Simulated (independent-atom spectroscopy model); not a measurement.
## Ion backscattering of CsSb₂F₇

Material: CsSb₂F₇, density 4.74 g/cm³ (from a DFT-relaxed cell). Calculated for a thin film: kinematic factor at the mean atomic weight, Rutherford cross section in the laboratory frame with L'Ecuyer screening, area = atoms × cross section. Energy loss, isotope splitting and nuclear resonances are left out, resolution is ideal, and atoms about as light as the ion give no peak.

Conditions: 3 MeV ⁷Li ions, scattering angle 170°.

```tsv
energy (keV)	assignment	relative intensity	kinematic factor	cross section (b/sr)
644	F	8.3	0.2146	0.0797
2386	Sb	100.0	0.7953	3.37
2432	Cs	58.2	0.8108	3.92
```

Problem. How do the shares of the listed intensity compare with the atomic fractions?

Solution. Sb: 60.1 % of the intensity, 20.0 % of the atoms; Cs: 34.9 % of the intensity, 10.0 % of the atoms; F: 5.0 % of the intensity, 70.0 % of the atoms. The Rutherford cross section grows roughly as Z².
